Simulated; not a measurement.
TiSeS:

```xyz
3
Lattice="3.4883 0.0000 0.0000 -1.7441 3.0209 0.0000 0.0000 0.0000 6.1819" Properties=species:S:1:pos:R:3 pbc="T T T"
Se    1.7441    1.0070    1.5035
Ti    0.0000    2.0140    6.0952
S     0.0000    0.0000    4.7651
```

The cell comes from a database or a generator and needn't be the stable form of this composition.

A run of the program on this cell left the log below. Logs are shortened: lines on timing, memory, paths and dates and some standing lists are left out, and cuts for length are marked.

```text
Warning: RAYON_NUM_THREADS=2 ignored (pool sized by the plan → 2); use --threads N
scf.n_extra_bands = 7 over 17 filled bands (N_el = 34.0): the run solves 24 bands
Engine: dft, x86_64-unknown-linux-gnu
Pseudopotentials: kind: paw
Pseudopotential: Se, paw, valence charge 16, recommended cutoff 420 eV (normal), Se.paw
Pseudopotential: Ti, paw, valence charge 12, recommended cutoff 420 eV (normal), Ti.paw
Pseudopotential: S, paw, valence charge 6, recommended cutoff 420 eV (normal), S.paw
Functional definition: SPW92
  exchange = slater_x
  correlation = pw_c
Crystal: 3 atoms, lattice volume = 65.144 Å³
Basis set: ecut = 420 eV, 1287 PW (Γ)
Bands: 24, of which v1, the nominal top of the filled ones, is band 17 counted from 1 (16 counted from 0)
Symmetry: 6 space group operations
Space group: P3m1 (ITA 156), of the structure as read, at distance tolerance 4.0e-5 Å
k-points: 50 of 405 (time reversal used)
Non-local potential: Se, projectors of the file, l = 0: 2, l = 1: 2, l = 2: 3, l = 3: 1
Non-local potential: Ti, projectors of the file, l = 0: 3, l = 1: 2, l = 2: 3, l = 3: 1
Non-local potential: S, projectors of the file, l = 0: 2, l = 1: 2, l = 2: 2
PAW form: soft (Blöchl's): semilocal exchange-correlation on the pseudo side does not see the compensation charge
PAW frozen core: Se, regenerated for the run's functional, and the local potential with it (the file was generated under x = pbe(κ = 0.804, μ = 0.2195149727645171), c = pbe(β = 0.06672455060314922))
PAW frozen core: Ti, regenerated for the run's functional, and the local potential with it (the file was generated under x = pbe(κ = 0.804, μ = 0.2195149727645171), c = pbe(β = 0.06672455060314922))
PAW frozen core: S, regenerated for the run's functional, and the local potential with it (the file was generated under x = pbe(κ = 0.804, μ = 0.2195149727645171), c = pbe(β = 0.06672455060314922))
PAW one-centre angular grid: Se, 590 points (default); XC on 64 Gauss nodes
PAW one-centre angular grid: Ti, 590 points (default); XC on 64 Gauss nodes
PAW one-centre angular grid: S, 110 points (default); XC on 64 Gauss nodes
Initial density: superposition of atomic densities (neutral atoms: chi_scale 0, normalization atom), corrected by the library's trained network
Initial wavefunctions: pseudopotential atomic-orbital guess
Functional: x = slater, c = lda
SCF iter   1: F=—  HF=-8706.798743 eV  |F-HF|=—  |Δ(HF+E_count)|=         —  Δρ=6.20e-3  dr2=3.97e-2  ethr=1.77e-3  ⟨swp⟩=5.3  Hψ=5532  notcnv=0
preconditioner: auto → LDOS  [metal: Δε(μ)=0.058 eV  Ē_g=8.624 eV  σ=0.050 eV  W_gap=0.28  n_scr=22 (ndim 8)  ℏωp=18.4 eV  f_vac=0.060  D(μ)=0.59/eV (n_scr^D=2)  β→1.0]
SCF iter   2: F=—  HF=-8706.804377 eV  |F-HF|=—  |Δ(HF+E_count)|=   5.63e-3  Δρ=5.52e-3  dr2=6.33e-2  ethr=1.17e-4  ⟨swp⟩=2.6  Hψ=2274  notcnv=0  defer=42
SCF iter   3: F=—  HF=-8706.793035 eV  |F-HF|=—  |Δ(HF+E_count)|=   1.13e-2  Δρ=2.12e-3  dr2=9.51e-3  ethr=1.17e-4  ⟨swp⟩=2.3  Hψ=1820  notcnv=0  defer=42
SCF iter   4: F=—  HF=-8706.791553 eV  |F-HF|=—  |Δ(HF+E_count)|=   1.48e-3  Δρ=1.31e-3  dr2=2.59e-3  ethr=2.80e-5  ⟨swp⟩=1.9  Hψ=1664  notcnv=0  defer=41
SCF iter   5: F=—  HF=-8706.791256 eV  |F-HF|=—  |Δ(HF+E_count)|=   2.97e-4  Δρ=1.77e-4  dr2=5.84e-5  ethr=7.62e-6  ⟨swp⟩=1.0  Hψ=1169  notcnv=0  defer=41
SCF iter   6: F=—  HF=-8706.791247 eV  |F-HF|=—  |Δ(HF+E_count)|=   8.11e-6  Δρ=2.53e-5  dr2=3.96e-7  ethr=1.72e-7  ⟨swp⟩=2.0  Hψ=1386  notcnv=0  defer=41
SCF iter   7: F=-8706.791247 eV  HF=-8706.791247 eV  |F-HF|=3.66e-8  |Δ(HF+E_count)|=   1.59e-8  Δρ=1.01e-5  dr2=6.39e-8  ethr=2.94e-10  ⟨swp⟩=8.5  Hψ=5422  notcnv=0
SCF 1 converged in 7 iterations: F = -8706.791247 eV  dr2 = 6.39e-8
  greatest PAW one-centre occupation: 1.000 electrons in one spin orbital (limit 2), on the Se atom at site 0 (counted from 0), in its partial waves of l = 2
NSCF: frozen V_eff on 129 k-points
SCF converged after 7 iterations
Free energy (F): -8706.791247 eV
Harris-Foulkes:  -8706.791247 eV  (|F-HF|=3.66e-8)
Internal energy: -8706.786367 eV  (E = F + TS)
E sigma→0 (E₀):  -8706.788807 eV
Entropy (-TS):   -0.004881 eV (-1.627 meV/atom)
Fermi energy:    7.659051 eV
--- Per-component energies (eV) ---
  E_band       = -611.811580
  E_kinetic    = 497.087253
  E_local      = -4294.492373  (includes V_loc(G=0)·N_el)
  E_nonlocal   = -549.560854
  E_hartree    = 2002.530366
  E_xc         = -296.801778
  E_vxc        = -308.218350  (∫ρ·V_xc dr)
  E_paw        = -3393.508935  (= ΣΔE_a)
  E_vpaw       = 38.310518  (= ΣTr[D̂ρ^β])
  E_aug_tail   = -0.000508  (compensation charges beyond the density's cutoff)
  E_ewald      = -2674.736048
  E_core_change = 2.696510  (= ΣΔE_core)
  E_smearing   = -0.004881  (= −TS)
  E_closure    = -0.000000  (closes the sum)
  Σ components = -8706.791247   (vs F -8706.791247, Δ=0.00e0)
--- Forces (eV/Å), atoms counted from 1 ---
  atom   1  Se    -0.00000000     0.00000000    -0.15064496
  atom   2  Ti     0.00000000    -0.00000000    -0.16888065
  atom   3  S      0.00000000    -0.00000000     0.31959697
  max |Σ_I F_I| component: 7.14e-5 eV/Å
--- Stress (GPa, compression-positive) ---
       -5.953951       0.000000      -0.000000
        0.000000      -5.953951      -0.000000
       -0.000000      -0.000000      -3.648581
  P = ⅓ Tr σ = -5.1855 GPa (-51.855 kbar)
--- Band table (eV; the first three rows and the last of 50) ---
  k-point 0: bands = ["-49.3801", "-39.6731", "-39.6731", "-39.6452", "-39.6452", "-39.6321", "-25.9172", "-25.8962", "-25.8962", "-6.0951", "-4.7255", "2.5538", "4.9225", "4.9225", "7.2249", "8.0045", "8.0045", "8.0459", "8.0459", "8.5265", "11.1700", "11.1700", "13.2134", "13.6187"]
  k-point 1: bands = ["-49.3801", "-39.6731", "-39.6731", "-39.6452", "-39.6452", "-39.6321", "-25.9172", "-25.8962", "-25.8962", "-6.0395", "-4.8201", "2.8263", "4.9289", "4.9289", "6.5805", "7.9732", "7.9732", "8.0427", "8.0427", "8.7451", "11.2261", "11.2261", "13.4519", "13.9804"]
  k-point 2: bands = ["-49.3800", "-39.6731", "-39.6731", "-39.6452", "-39.6452", "-39.6321", "-25.9172", "-25.8962", "-25.8962", "-5.9292", "-4.9913", "3.4356", "4.9394", "4.9394", "5.5868", "7.9242", "7.9242", "8.0369", "8.0369", "8.9112", "11.3171", "11.3171", "13.6764", "14.9565"]
  k-point 49: bands = ["-49.3695", "-39.6718", "-39.6718", "-39.6458", "-39.6454", "-39.6310", "-25.9726", "-25.9691", "-25.8918", "-4.3714", "-4.3660", "3.3273", "3.5238", "3.6917", "4.8104", "5.4347", "5.4667", "8.6415", "8.9414", "9.0469", "10.7421", "11.1700", "14.8496", "15.1630"]
```

Q: What input gives this log?

A: Band structure with LDA, no spin polarisation. The files as run (others can give the same):

input.yaml
```yaml
crystal:
  lattice:
    - [3.4882679803, 0.0, 0.0]
    - [-1.7441339901, 3.0209286861, 0.0]
    - [0.0, 0.0, 6.18189375]
  atoms:
    - { symbol: Se, position: [0.6666666667, 0.3333333333, 0.24321068] }
    - { symbol: Ti, position: [0.3333333333, 0.6666666667, 0.9859768] }
    - { symbol: S, position: [0.0, 0.0, 0.77081351] }
hamiltonian:
  xc: lda
  pseudopotentials: { kind: paw }
kpoints:
  mp_grid: { grid: [9, 9, 5] }
  band_path:
    path:
      - [[0.0, 0.0, 0.0], [0.5, 0.0, 0.0], [0.3333333333, 0.3333333333, 0.0], [0.0, 0.0, 0.0], [0.0, 0.0, 0.5], [0.5, 0.0, 0.5], [0.3333333333, 0.3333333333, 0.5], [0.0, 0.0, 0.5]]
      - [[0.5, 0.0, 0.5], [0.5, 0.0, 0.0]]
      - [[0.3333333333, 0.3333333333, 0.0], [0.3333333333, 0.3333333333, 0.5]]
    npoints: 14
scf:
  occupations: { method: fermi_dirac, width: 0.05 }
  n_extra_bands: 7
output:
  forces: true
  stress: true
  eigenvalues: true
  fatbands: true
```

Potentials or basis: built-in PAW.
Command:
```sh
$ dft run input.yaml --threads 2 --pin off --max-ram 5632MiB --backend cpu --events-out ev --progress --plain --runs-dir out
```

Caveat: the PAW data sets come from PBE, with cores solved anew for the run's functional, which leaves a small shift of forces and pressure.

Timing: the LDA band structure behind this (3 atoms in its input) took 28 s of wall time on 2 threads of AMD EPYC (Zen 3), with a peak memory of 0.43 GiB. The host was shared, so the time is rough. The program was a development build.
